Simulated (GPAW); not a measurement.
Runs of GPAW 26.7.0 on BN. It takes space group P6_3/mmc (No. 194, hexagonal). Conventional cell: a = 2.498 Å, b = 2.498 Å, c = 6.636 Å, α = 90.00°, β = 90.00°, γ = 120.00°. N (site symmetry -6m2) is surrounded by 3 B at 1.44 Å. Around B (site symmetry -6m2) lie 3 N at 1.44 Å. 

```csv
task,level,potentials or basis,cell,band path,band points,optimizer,fmax,max steps,gap on the mesh (eV),pressure (GPa)
band structure,PBEint,"PAW data sets generated in the run's folder for this functional, pw",as given,"GMKGALHA,LM,KH",60,-,-,-,4.38,(b)
relaxation of cell and atoms,RPBE+D3,"the program's PAW data sets (release 1.2.1) made for this functional, pw",relaxed,-,-,LBFGS,0.05 eV/Å,100,4.49,-0.7
band structure,r2SCAN,"GPAW PAW data sets (gpaw-data 1.2.1), pw",as given,"GMKGALHA,LM,KH",100,-,-,-,5.02,(a)
band structure,LDA,"the program's PAW data sets (release 1.2.1) made for this functional, pw",as given,"GMKGALHA,LM,KH",80,-,-,-,4.25,-3.7
```

Alike in all rows: no spin polarisation; k mesh 9 × 9 × 3; cutoff (eV) 800; smearing fermi-dirac 0.05 eV.

Task: Fill in the values left out.

Result: (a) 0.2; (b) 3.5.

Caveats: the mesh misses the band edges, which the band path finds closer together (some runs); the real-space grid changes only in steps as the cell moves (some runs); an odd mesh through Γ misses points on the zone boundary, where band edges often lie (some runs); the PAW data sets were made with another functional, which shifts forces and pressure a little (some runs).

Runs at the PBE level aren't shown here.

Wall times with 4 atoms in the input: PBEint band structure, 54 s; LDA band structure, 61 s; RPBE+D3 cell relaxation, 86 s; r2SCAN band structure, 3.5 min. They ran on one thread of Arm Neoverse V1. This isn't a like-for-like benchmark. The hosts were shared with other jobs.
